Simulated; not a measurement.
# KNbS2: a relaxation

The task: find the equilibrium cell of KNbS2.

Method: DFT PBE, scalar-relativistic, plane waves, PAW.

## 1. The structure to begin with

It takes space group P6_3/mmc (No. 194, hexagonal). Conventional cell: a = 3.345 Å, b = 3.345 Å, c = 16.220 Å, α = 90.00°, β = 90.00°, γ = 120.00°. K (site symmetry -3m) has 6 S at 3.14 Å and 6 K at 3.34 Å as nearest neighbours. Around Nb (site symmetry -6m2) lie 6 S at 2.49 Å. S (site symmetry 3m) has 3 Nb at 2.49 Å and 3 K at 3.14 Å as nearest neighbours.

Structure file:

```cif
data_structure
_symmetry_space_group_name_H-M 'P 1'
_symmetry_Int_Tables_number 1
_cell_length_a 3.3450
_cell_length_b 3.3450
_cell_length_c 16.2200
_cell_angle_alpha 90.000
_cell_angle_beta 90.000
_cell_angle_gamma 120.000
_cell_volume 157.17
loop_
_atom_site_label
_atom_site_type_symbol
_atom_site_fract_x
_atom_site_fract_y
_atom_site_fract_z
_atom_site_occupancy
K1 K 0.00000 0.00000 0.00000 1
K2 K 0.00000 0.00000 0.50000 1
Nb1 Nb 0.00000 0.00000 0.25000 1
Nb2 Nb 0.00000 0.00000 0.75000 1
S1 S 0.33333 0.66667 0.15300 1
S2 S 0.66667 0.33333 0.65300 1
S3 S 0.33333 0.66667 0.34700 1
S4 S 0.66667 0.33333 0.84700 1
```

Source of the structure: the Crystallography Open Database.

## 2. Probe: one point at the start

File input.yaml:

```yaml
crystal:
  lattice:
    - [3.3449978455, 0.0, 0.0]
    - [-1.6724989227, 2.8968531098, 0.0]
    - [0.0, 0.0, 16.22]
  atoms:
    - { symbol: K, position: [0.0, 0.0, 0.0] }
    - { symbol: K, position: [0.0, 0.0, 0.5] }
    - { symbol: Nb, position: [0.0, 0.0, 0.25] }
    - { symbol: Nb, position: [0.0, 0.0, 0.75] }
    - { symbol: S, position: [0.3333333333, 0.6666666667, 0.153] }
    - { symbol: S, position: [0.6666666667, 0.3333333333, 0.653] }
    - { symbol: S, position: [0.3333333333, 0.6666666667, 0.347] }
    - { symbol: S, position: [0.6666666667, 0.3333333333, 0.847] }
basis:
  ecutwfc: 420
kpoints:
  mp_grid: { grid: [6, 6, 1] }
hamiltonian:
  xc: pbe
scf:
  occupations: { method: gaussian, width: 0.1 }
output:
  forces: true
  stress: true
  eigenvalues: true
```

Started as:

```console
> dft run input.yaml --threads 4 --pin off --max-ram 9216MiB --backend cpu --events-out ev --progress --plain --runs-dir out
```

Log, shortened:

```text
[...]
SCF converged after 6 iterations
Free energy (F): -15797.679211 eV
[...]
E sigma→0 (E₀):  -15797.679211 eV
Fermi energy:    11.225573 eV
[...]
--- Forces (eV/Å), atoms counted from 1 ---
  atom   1  K     -0.00000000     0.00000000     0.00000000
  atom   2  K      0.00000000    -0.00000000     0.00000000
  atom   3  Nb     0.00000000     0.00000000     0.00000000
  atom   4  Nb    -0.00000000     0.00000000     0.00000000
  atom   5  S      0.00000000    -0.00000000    -0.22609838
  atom   6  S     -0.00000000     0.00000000    -0.22609838
  atom   7  S      0.00000000    -0.00000000     0.22609838
  atom   8  S     -0.00000000     0.00000000     0.22609838
[...]
--- Stress (GPa, compression-positive) ---
        6.673429      -0.000000       0.000000
       -0.000000       6.673429       0.000000
        0.000000       0.000000      -2.785788
  P = ⅓ Tr σ = 3.5204 GPa (35.204 kbar)
--- Band table (eV; the first three rows and the last of 7) ---
[...]
```

Run time: 2.1 s. Hardware: 4 threads of an x86-64 CPU, shared host; peak memory 0.55 GiB.

Read-out: pressure 3.5 GPa, largest force 0.23 eV/Å, gap on this mesh 0.97 eV. By this gap the next run takes a mesh of 9×9×2 and a smearing of 0.02 eV.

(Part 1 of 3 ends here.)
